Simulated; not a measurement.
BHO2: 11B NMR of the central transition

Cell: a computed structure from the Materials Project (it need not be an observed phase), taken as it stands.

```cif
data_structure
_symmetry_space_group_name_H-M 'P 1'
_symmetry_Int_Tables_number 1
_cell_length_a 6.7019
_cell_length_b 8.8981
_cell_length_c 7.0018
_cell_angle_alpha 90.000
_cell_angle_beta 93.756
_cell_angle_gamma 90.000
_cell_volume 416.65
loop_
_atom_site_label
_atom_site_type_symbol
_atom_site_fract_x
_atom_site_fract_y
_atom_site_fract_z
_atom_site_occupancy
B1 B 0.52661 0.21370 0.24150 1
B2 B 0.47339 0.71370 0.25850 1
B3 B 0.47339 0.78630 0.75850 1
B4 B 0.52661 0.28630 0.74150 1
B5 B 0.83557 0.16306 0.10095 1
B6 B 0.16443 0.66306 0.39905 1
B7 B 0.16443 0.83694 0.89905 1
B8 B 0.83557 0.33694 0.60095 1
B9 B 0.66992 0.95816 0.26796 1
B10 B 0.33008 0.45816 0.23204 1
B11 B 0.33008 0.04184 0.73204 1
B12 B 0.66992 0.54184 0.76796 1
H13 H 0.87072 0.86174 0.48820 1
H14 H 0.12928 0.36174 0.01180 1
H15 H 0.12928 0.13826 0.51180 1
H16 H 0.87072 0.63826 0.98820 1
H17 H 0.07232 0.13012 0.95445 1
H18 H 0.92768 0.63012 0.54555 1
H19 H 0.92768 0.86988 0.04555 1
H20 H 0.07232 0.36988 0.45445 1
H21 H 0.67968 0.95155 0.57516 1
H22 H 0.32032 0.45155 0.92484 1
H23 H 0.32032 0.04845 0.42484 1
H24 H 0.67968 0.54845 0.07516 1
O25 O 0.38402 0.30952 0.29291 1
O26 O 0.61598 0.80952 0.20709 1
O27 O 0.61598 0.69048 0.70709 1
O28 O 0.38402 0.19048 0.79291 1
O29 O 0.50613 0.06364 0.28478 1
O30 O 0.49387 0.56364 0.21522 1
O31 O 0.49387 0.93636 0.71522 1
O32 O 0.50613 0.43636 0.78478 1
O33 O 0.69123 0.26313 0.14994 1
O34 O 0.30877 0.76313 0.35006 1
O35 O 0.30877 0.73687 0.85006 1
O36 O 0.69123 0.23687 0.64994 1
O37 O 0.81980 0.01406 0.14434 1
O38 O 0.18020 0.51406 0.35566 1
O39 O 0.18020 0.98594 0.85566 1
O40 O 0.81980 0.48594 0.64434 1
O41 O 0.99209 0.21408 0.00311 1
O42 O 0.00791 0.71408 0.49689 1
O43 O 0.00791 0.78592 0.99689 1
O44 O 0.99209 0.28592 0.50311 1
O45 O 0.77611 0.94905 0.47155 1
O46 O 0.22389 0.44905 0.02845 1
O47 O 0.22389 0.05095 0.52845 1
O48 O 0.77611 0.55095 0.97155 1
```

Atoms are numbered from 1 in the order listed; like atoms form one site, named after its first atom.

Method: Kohn–Sham DFT, r2SCAN, plane waves and PAW, scalar-relativistic, 500 eV cutoff, Γ-centred 4×3×3 k-points, Fermi–Dirac smearing 0.02 eV.

11B has I = 3/2 and Q = 40.59 mb (Pyykkö 2018); at 9.4 T its Larmor frequency is ν₀ = 128.4 MHz. Only the quadrupole interaction is simulated: positions count from each site's isotropic chemical shift, and J coupling is left out, as are shift anisotropy and dipolar coupling, which fast spinning averages.

Problem. Give C_Q, η, the quadrupolar product P_Q = |C_Q|(1 + η²/3)^½, the second-order isotropic shift and the breadth of the pattern (fast magic-angle spinning) for each B site.

Solution. 

| site | first shell | C_Q (MHz) | η | P_Q (MHz) | δ_QIS (ppm) | breadth (kHz) |
| --- | --- | --- | --- | --- | --- | --- |
| B1 | 3 O at 1.35–1.38 Å | 2.49 | 0.25 | 2.52 | -9.61 | 2.81 |
| B5 | 3 O at 1.37 Å | 2.51 | 0.15 | 2.52 | -9.65 | 2.77 |
| B9 | 4 O at 1.43–1.55 Å | 0.740 | 0.67 | 0.793 | -0.954 | 0.282 |

δ_QIS = −(ν_Q²/30ν₀²)[I(I+1) − 3/4](1 + η²/3) × 10⁶ ppm with ν_Q = 3|C_Q|/[2I(2I−1)]; it falls as 1/B₀² in ppm, and the breadth as 1/B₀ in kHz.

At B1 and B5 V_zz stands upright on the plane through its three neighbours (within 2°) in each case.

Cost: the run behind this (48 atoms in its input) took 3.3 min (wall time) on one thread of Arm Neoverse V2. Command: `dft run input.yaml --threads 1 --pin off --max-ram 2560MiB --backend cpu --events-out ev --progress --plain --runs-dir out`. The host was shared, and the program was a development build.
